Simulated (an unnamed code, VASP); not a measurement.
One calculation of HBr, two programs

```xyz
4
Lattice="3.0600 -2.7200 0.0000 3.0600 2.7200 0.0000 0.0000 0.0000 5.6140" Properties=species:S:1:pos:R:3 pbc="T T T"
H     3.0600   -2.4632    4.5861
H     3.0600    2.4632    1.7791
Br    3.0600   -1.4407    0.0230
Br    3.0600    1.4407    2.8300
```

Alike in both runs: functional PBE; k mesh 7 × 7 × 5; occupations fermi-dirac, width 0.02 eV; no spin polarisation.

The unnamed code relaxed the structure, and its values are those at the end. VASP's run is a single point on that final structure, the one shown.

|  | VASP | unnamed code |
| --- | --- | --- |
| version | VASP 6.6.1 | unnamed code |
| potentials or method | VASP PAW PBE potentials, release 64 (H, Br) | plane-wave PAW, scalar-relativistic |
| plane-wave cutoff (eV) | 520 | 420 |
| valence electrons in the cell | 16 | 16 |

```csv
,VASP,unnamed code,unnamed code less VASP
gap on the k mesh at the Fermi level (eV),4.58,4.58,+0.001
pressure (GPa),0.6,0.7,+0.02
rms of the force components (eV/Å),0.009,0.006,-0.0029
```

With one functional, cell and mesh, what is left measures potentials, basis and numerics. The unnamed code warned: «stress_scf_threshold_loose».

Caveats: an odd mesh through Γ misses points on the zone boundary, where band edges often lie. A hybrid or GW would open this gap; PBE tends to underestimate it.

Run times:

- unnamed code: 22 s of wall time on 1 thread of an Arm Neoverse V2, started by `dft run input.yaml --threads 1 --pin off --max-ram 2560MiB --backend cpu --events-out ev --progress --plain --runs-dir out`.

Each time is that of a single run on a shared host, so it is rough. The unnamed code's time covers its whole relaxation, of 5 steps. The unnamed code was a development build. These times show the scale of the cost.
